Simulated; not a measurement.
**Energy landscape near a Cu3Pd structure**

Computed with an electronic-structure code, DFT PBE, scalar-relativistic, plane waves, PAW.

Settings: cutoff 420 eV, Γ-centred mesh 10×10×10 on the computed 4-atom cell, Gaussian smearing of 0.10 eV; no spin polarisation.

Reference cell:

```
CELL_PARAMETERS angstrom
3.72200 0.00000 0.00000
0.00000 3.72200 0.00000
0.00000 0.00000 3.72200
ATOMIC_POSITIONS crystal
Cu 0.00000 0.50000 0.50000
Cu 0.50000 0.00000 0.50000
Cu 0.50000 0.50000 0.00000
Pd 0.00000 0.00000 0.00000
```

Each variant moves atoms of this cell by the vectors given, if any (Å), and then applies a symmetric strain (tensor components, Cartesian axes). The reference cell isn't relaxed at this level. Energies are per atom at zero smearing, counted from the lowest variant. Pressure is positive in compression.

1. strain (xx yy zz yz xz xy, %) -1.55 1.64 -0.30 -0.35 2.00 1.99; moves: Cu1 (0.167, -0.050, 0.083); Cu2 (0.042, -0.084, -0.035); Cu3 (-0.119, 0.105, 0.038); Pd4 (-0.090, 0.029, -0.086)
2. strain (xx yy zz yz xz xy, %) -0.06 -1.14 -1.98 -0.18 0.31 0.63; moves: Cu1 (-0.071, -0.012, 0.028); Cu2 (0.032, -0.015, -0.036); Cu3 (-0.006, 0.024, 0.044); Pd4 (0.045, 0.003, -0.036)
3. strain (xx yy zz yz xz xy, %) 5.64 -0.67 -6.06 0.00 -5.28 0.00; moves: Cu1 (-0.025, 0.000, -0.082); Cu2 (-0.008, 0.000, 0.062); Cu3 (0.027, 0.000, 0.043); Pd4 (0.007, 0.000, -0.022)
4. no strain; moves: Cu2 (-0.189, -0.117, -0.036)
5. strain (xx yy zz yz xz xy, %) -1.77 1.23 1.23 -0.67 0.00 0.00; moves: Cu1 (-0.425, 0.000, 0.000); Cu2 (0.182, 0.000, 0.000); Cu3 (0.182, 0.000, 0.000); Pd4 (0.061, 0.000, 0.000)
6. strain (xx yy zz yz xz xy, %) 2.89 4.24 -2.44 0.00 2.21 0.00; moves: Cu1 (0.000, 0.365, 0.000); Cu2 (0.000, -0.093, 0.000); Cu3 (0.000, 0.052, 0.000); Pd4 (0.000, -0.324, 0.000)
7. strain (xx yy zz yz xz xy, %) -2.42 -2.42 3.58 0.00 0.00 0.00
8. strain (xx yy zz yz xz xy, %) -0.68 -0.68 8.33 0.00 0.00 0.00

```csv
result,ΔE (meV/atom),P (GPa),largest force (eV/Å)
A,464.1,14.87,5.65
B,0.0,1.99,0.00
C,73.1,3.76,1.18
D,30.9,-8.11,0.00
E,58.0,4.81,0.82
F,10.8,5.38,0.50
G,238.1,10.01,3.35
H,32.9,1.67,1.51
```

Task: Which variant gave which result?

Result: A is 6, B is 7, C is 1, D is 8, E is 3, F is 2, G is 5, H is 4.

Timing: 8 timed runs behind this (PBE single point; inputs of 4 atoms) took 13 s to 1.8 min of wall time each (median 62 s), on one thread (processor not recorded). The program was a development build.
